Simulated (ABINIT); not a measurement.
The system is ScS.

```
CELL_PARAMETERS angstrom
0.00000 2.58300 2.58300
2.58300 0.00000 2.58300
2.58300 2.58300 0.00000
ATOMIC_POSITIONS crystal
Sc 0.50000 0.50000 0.50000
S 0.00000 0.00000 0.00000
```

Base run:

| Item | Value |
| --- | --- |
| Program | ABINIT 10.8.3 (patched build) |
| Functional | PBEsol |
| Potentials or basis | JTH PAW PBE v2.0 |
| Cutoff | 544 eV |
| k mesh | 9 × 9 × 9 |
| Occupations | fermi-dirac, width 0.05 eV |
| Spin | no spin polarisation |

Its results: band gap on the k mesh none (metal or under the smearing width); pressure -1.1 GPa.

Q: After a change of settings the same cell gave: band gap on the k mesh none (metal or under the smearing width); pressure 8.4 GPa. Which change was it?
A. functional from PBEsol to BLYP
B. functional from PBEsol to WC
C. k mesh from 9 × 9 × 9 to 7 × 7 × 7
D. potentials or basis from JTH PAW PBE v2.0 to PseudoDojo NC SR PBEsol v0.4 stringent; cutoff from 544 eV to 1061 eV

A: A.

BLYP binds less tightly than PBEsol, so the same cell stands under more pressure.

Caveats: the PAW data sets were made with another functional, which shifts forces and pressure a little.

Runs at the PBE level aren't shown here.

Timing: 10 timed runs behind this (inputs of 2 atoms) took 9.8 s to 6.2 min of wall time each (median 61 s), on one thread of Arm Neoverse V1 or Arm Neoverse V2. Of these: PBEsol single point (2 runs), 9.8 to 19 s each; PBEsol band structure (2 runs), 62 s to 2 min each. Each time covers all that its run computed. The hosts were shared with other jobs, which can slow a run.
